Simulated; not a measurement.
Crystal: CdS.

```xyz
2
Lattice="4.2612 0.0000 0.0000 -2.1306 3.6903 0.0000 0.0000 0.0000 5.8042" Properties=species:S:1:pos:R:3 pbc="T T T"
Cd    0.0000    0.0000    2.5695
S     2.1306    1.2301    2.5208
```

Measurements of this composition are mostly on another form, of space group No. 186.

* Program: an electronic-structure code
* Task: relaxation of cell and atoms
* Functional: revPBE
* Dispersion: D3(BJ)
* Potentials or basis: built-in PAW
* Cutoff: 420 eV (not typed: the program's choice for these potentials)
* k mesh: 7 × 7 × 5
* Occupations: fermi-dirac, width 0.05 eV
* Spin: no spin polarisation

At the start: volume 45.64 Å³/atom.

Problem. Where does the relaxation end?

Solution. It ends after 20 steps and the volume is 20.29 Å³/atom (-55.5 %); space group P-6m2 (No. 187, to 0.05 Å).

Step by step:
```tsv
step	energy change (eV)	largest force (eV/Å)	volume (Å³)
1	0.0000	0.0006	91.27
2	-0.0070	0.0043	89.12
3	-0.0250	0.0115	83.85
4	-0.0472	0.0178	79.07
5	-0.0744	0.0240	74.60
6	-0.1060	0.0283	70.69
7	-0.1361	0.0422	66.27
8	-0.1590	0.0701	61.73
9	-0.1715	0.1455	57.07
10	-0.2089	0.0816	56.77
11	-0.2405	0.0387	54.96
12	-0.2778	0.0855	49.88
13	-0.3254	0.2626	45.46
14	-0.4104	0.2158	43.61
15	-0.4374	0.1695	38.86
16	-0.4444	0.2695	40.51
17	-0.4832	0.0192	40.36
18	-0.4841	0.0033	40.61
19	-0.4841	0.0005	40.57
20	-0.4811	0.0005	40.57
```

Final structure:
```cif
data_structure
_symmetry_space_group_name_H-M 'P 1'
_symmetry_Int_Tables_number 1
_cell_length_a 3.7016
_cell_length_b 3.7016
_cell_length_c 3.4190
_cell_angle_alpha 90.000
_cell_angle_beta 90.000
_cell_angle_gamma 120.000
_cell_volume 40.57
loop_
_atom_site_label
_atom_site_type_symbol
_atom_site_fract_x
_atom_site_fract_y
_atom_site_fract_z
_atom_site_occupancy
Cd1 Cd 0.00000 0.00000 0.68854 1
S1 S 0.66667 0.33333 0.18846 1
```

Caveat: the volume moved by over 15 %; the plane-wave basis is chosen anew once the cell has moved, so the energies of steps on either side of that aren't comparable; pairwise dispersion overbinds metals, which lowers pressure and volume; the PAW data sets come from PBE, with cores solved anew for the run's functional, which leaves a small shift of forces and pressure.

The revPBE+D3(BJ) cell relaxation behind this (2 atoms in its input) took 60 s on 2 threads of Arm Neoverse V1, with a peak memory of 0.39 GiB. Launch command: `dft run input.yaml --threads 2 --pin off --max-ram 5632MiB --backend cpu --events-out ev --progress --plain --runs-dir out`. The host was shared, and the program was a development build.
